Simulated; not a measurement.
What moves the field gradients of WCl6 with hydrogen replacing Cl?

Cell of run 1: a supercell of WCl6 (space group R-3) built from a COD entry, with all atoms left at the host's positions.

```
W H Cl
1.0
    -6.08800   -3.51491    5.56000
     6.08800   -3.51491    5.56000
     0.00000    7.02982    5.56000
W H Cl
4 1 23
Direct
  0.00000 0.00000 0.00000
  0.50000 0.50000 0.00000
  0.50000 0.00000 0.50000
  0.00000 0.50000 0.50000
  0.43250 0.58000 0.22750
  0.93250 0.08000 0.22750
  0.93250 0.58000 0.72750
  0.43250 0.08000 0.72750
  0.22750 0.43250 0.58000
  0.72750 0.93250 0.58000
  0.72750 0.43250 0.08000
  0.22750 0.93250 0.08000
  0.58000 0.22750 0.43250
  0.08000 0.72750 0.43250
  0.08000 0.22750 0.93250
  0.58000 0.72750 0.93250
  0.56750 0.42000 0.77250
  0.06750 0.92000 0.77250
  0.06750 0.42000 0.27250
  0.56750 0.92000 0.27250
  0.77250 0.56750 0.42000
  0.27250 0.06750 0.42000
  0.27250 0.56750 0.92000
  0.77250 0.06750 0.92000
  0.42000 0.77250 0.56750
  0.92000 0.27250 0.56750
  0.92000 0.77250 0.06750
  0.42000 0.27250 0.06750
```

Atoms are numbered from 1 in the order listed; like atoms form one site, named after its first atom.

Relaxed positions (PBE, cell held):

```
CELL_PARAMETERS angstrom
-6.08800 -3.51491 5.56000
6.08800 -3.51491 5.56000
0.00000 7.02982 5.56000
ATOMIC_POSITIONS crystal
W 0.99749 0.00310 0.00286
W 0.50306 0.49531 0.98598
W 0.49820 0.99745 0.50304
W 0.00368 0.50272 0.50047
H 0.44761 0.55249 0.16241
Cl 0.92361 0.08022 0.23767
Cl 0.93166 0.57923 0.73642
Cl 0.42508 0.07459 0.73818
Cl 0.23891 0.42928 0.57689
Cl 0.73318 0.92513 0.58125
Cl 0.72453 0.43246 0.09105
Cl 0.23252 0.93086 0.08069
Cl 0.57604 0.23103 0.42675
Cl 0.08092 0.73740 0.42676
Cl 0.07343 0.23852 0.92915
Cl 0.57000 0.73509 0.94174
Cl 0.57881 0.41425 0.74896
Cl 0.07165 0.92578 0.76822
Cl 0.07611 0.42546 0.26558
Cl 0.57014 0.91667 0.26912
Cl 0.76815 0.57645 0.42556
Cl 0.26315 0.07229 0.42712
Cl 0.26403 0.57696 0.93670
Cl 0.76235 0.07513 0.92547
Cl 0.42112 0.76218 0.57545
Cl 0.92625 0.26778 0.57382
Cl 0.92124 0.76786 0.07623
Cl 0.41709 0.27432 0.08645
```

All runs are DFT with the program (plane waves and PAW, scalar-relativistic unless spin–orbit coupling is named, Γ-centred meshes, Fermi–Dirac smearing where given) in this cell.

Run 1: PBE, atoms at the host's positions; 420 eV, 2×2×2 k-points, smearing 0.01 eV.
Run 2: PBE, atoms relaxed; 420 eV, 2×2×2 k-points, smearing 0.01 eV.
Run 3: r2SCAN, at the relaxed atoms; 500 eV, 2×2×2 k-points, smearing 0.01 eV.

(1) What does each run give, and what moves the gradients most?

Results:

(1) 

```json
{"run": "1", "W1 V_zz (η)": "-4.88 (0.08)", "W2 V_zz (η)": "11.78 (0.48)", "H V_zz (η)": "0.073 (0.04)", "Cl17 V_zz (η)": "8.55 (0.06)"}
{"run": "2", "W1 V_zz (η)": "-0.34 (0.32)", "W2 V_zz (η)": "-23.2 (0.01)", "H V_zz (η)": "1.01 (0.00)", "Cl17 V_zz (η)": "1.69 (0.36)"}
{"run": "3", "W1 V_zz (η)": "-0.32 (0.23)", "W2 V_zz (η)": "-22.2 (0.01)", "H V_zz (η)": "0.98 (0.00)", "Cl17 V_zz (η)": "2.03 (0.25)"}
```

V_zz in 10²¹ V/m²; 4 of the 28 sets of like atoms are followed. Against run 1, the gradient tensors on these sites move by at most 34.74 in run 2 (W2), 33.73 in run 3 (W2). Taken one at a time, the positions of the atoms (as given or relaxed) move the tensors on these sites by up to 34.74 (largest principal value of the change, on W2), the functional (r2SCAN with its higher cutoff) by 1.02 (W2). On some sites the largest principal value moves to another axis from run to run, and the sign of V_zz can flip with it.

The defect repeats with the cell of 28 atoms, so it feels its images: sites between two images don't show the values beside a lone defect, and zeros or small values of η there can come from the images' arrangement. Cl and W carry a gradient in the pure host already, so the values there aren't the defect's effect alone. Without spin–orbit coupling the gradients at and beside W can be off by some per cent, at some sites by more. In run 1 the gap is small for the k-mesh or the smearing, and small gradients can still move by 0.1 × 10²¹ V/m² or more. In run 1 the atoms aren't at the calculated equilibrium (largest force 2.4 eV/Å). The cell keeps the host's lattice, at a calculated pressure of 6 GPa in run 1. Run 1: Forces reach 1.6 eV/Å even beyond 5.5 Å from the defect, so the host's positions may themselves be off equilibrium.

Run times: 3 timed runs behind this (inputs of 28 atoms) needed 92 s to 7.8 min of wall time each, on one thread of Arm Neoverse V1. Launch command: `dft run input.yaml --threads 1 --pin off --max-ram 3072MiB --backend cpu --events-out ev --progress --plain --runs-dir out`. The machines were shared with other jobs. The program was a development build.
